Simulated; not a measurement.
## Electric field gradients in MoS2

The cell is a COD entry, atoms as given.

```
CELL_PARAMETERS angstrom
1.58150 0.91308 6.12333
-1.58150 0.91308 6.12333
0.00000 -1.82616 6.12333
ATOMIC_POSITIONS crystal
Mo 0.00000 0.00000 0.00000
S 0.25160 0.25160 0.25160
S 0.41510 0.41510 0.41510
```

Atoms are numbered from 1 in the order listed; like atoms form one site, named after its first atom.

Level of theory: DFT, PBE, plane waves and PAW, scalar-relativistic, collinear spin, 420 eV cutoff, Γ-centred 16×16×16 k-points, Fermi–Dirac smearing 0.02 eV. Start moments as typed (μB): 2 on each Mo, none on the rest.

V_zz is the principal component of the electric field gradient with the largest magnitude, η = (V_xx − V_yy)/V_zz and C_Q = eQV_zz/h. Directions are in the Cartesian axes of the cell vectors above, for the atom listed; none is given where the gradient is under 0.02 or η is above 0.95.

Question: What field gradients does the calculation give at each kind of site?

Answer: 

```tsv
site	first atom	first shell	V_zz (10²¹ V/m²)	η	direction of V_zz (x, y, z)
Mo	1	6 S at 2.36 Å	-9.08	0.00	0.00 0.00 1.00
S2	2	3 Mo at 2.36 Å	-6.39	0.00	0.00 0.00 1.00
S3	3	3 Mo at 2.36 Å	-6.25	0.00	0.00 0.00 1.00
```

An axis of threefold or higher order runs through Mo, S2 and S3, so V_zz lies along it and η is zero.

The calculated pressure of 9 GPa (PBE) comes largely from the unrelaxed atoms: it is 2.9 GPa once they are relaxed in the same cell. The largest force is 1.3 eV/Å, so the atoms aren't at the calculated equilibrium and relaxing them would move these values. Without spin–orbit coupling (the program notes it for Mo) the gradients can shift by some per cent, and by up to a factor of two, as the program warns. The start moments die out, and the run ends without spin.

Hardware: 1 thread of Intel Xeon Platinum 8488C (Sapphire Rapids) (x86_64; 16 cores open to the job, memory cap 3.0 GiB, no GPU), a shared host with a load of 0.4 a core. Wall time 98 s, CPU time 98 s, peak memory 1.1 GiB.
